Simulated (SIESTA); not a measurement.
MnSe under changes of volume

One of the cells (20.443 Å³/atom); the others are scaled copies at fixed shape and fractional positions:

```xyz
2
Lattice="0.0000 2.7343 2.7343 2.7343 0.0000 2.7343 2.7343 2.7343 0.0000" Properties=species:S:1:pos:R:3 pbc="T T T"
Se    2.7343    2.7343    2.7343
Mn    0.0000    0.0000    0.0000
```

The cell is a database's computed one.

| Property | Result |
| --- | --- |
| Program | SIESTA 5.4.2 |
| Functional | LDA |
| Potentials or basis | PseudoDojo 0.4 standard (LDA files) |
| Basis | DZP (energy shift 0.003 Ry; two zetas on semicore shells) |
| Grid cutoff | 800 Ry |
| Energy shift | 0.003 Ry |
| k mesh | 6 × 6 × 6 |
| Occupations | fermi-dirac, width 0.05 eV |
| Spin | collinear spin, ferromagnetic start |
| Starting moments | [0.0, 4.0] μB |

| volume (Å³/atom) | energy over the lowest point (meV/atom) | pressure (GPa) | moment (μB per cell) |
| --- | --- | --- | --- |
| 19.216 | 0.00 | -6.6 | 4.45 |
| 19.625 | 18.54 | -7.6 | 4.48 |
| 20.034 | 39.36 | -8.4 | 4.53 |
| 20.443 | 61.76 | -9.2 | 4.58 |
| 20.851 | 85.74 | -9.7 | 4.63 |
| 21.260 | ? | ? | ? |
| 21.669 | 138.40 | -10.7 | 4.73 |

Question: What does the run at 21.260 Å³/atom give?

Answer: Energy over the lowest point 111.40 meV/atom; pressure -10.2 GPa; moment 4.68 μB per cell.

Worked out: A Birch-Murnaghan fit of order 3 (a polynomial in V^(-2/3)) to the other rows has no minimum within the range. It gives 111.40 meV/atom at 21.260 Å³/atom, against the run's 111.40, and -dE/dV = -10.3 GPa, against -10.2. A parabola through the other rows of the moment, of slope 0.128 μB per Å³/atom there, gives 4.68 μB, against the run's 4.68.

Energies are extrapolated to zero smearing.

Caveats: short orbitals over semicore shells can move pressures by several GPa; the basis of atomic orbitals isn't converged, which shifts pressures, moduli and gaps; a cell with one magnetic atom can't hold antiferromagnetic order, which such compounds often take.

Timing: 7 timed runs behind this (LDA single point; inputs of 2 atoms) took 34 to 46 s of wall time each (median 37 s), on one thread of Intel Xeon 6975P-C (Granite Rapids). Launch command of the longest: `siesta MnSe.fdf > MnSe.out 2>&1`. The hosts were shared, so the times are rough.
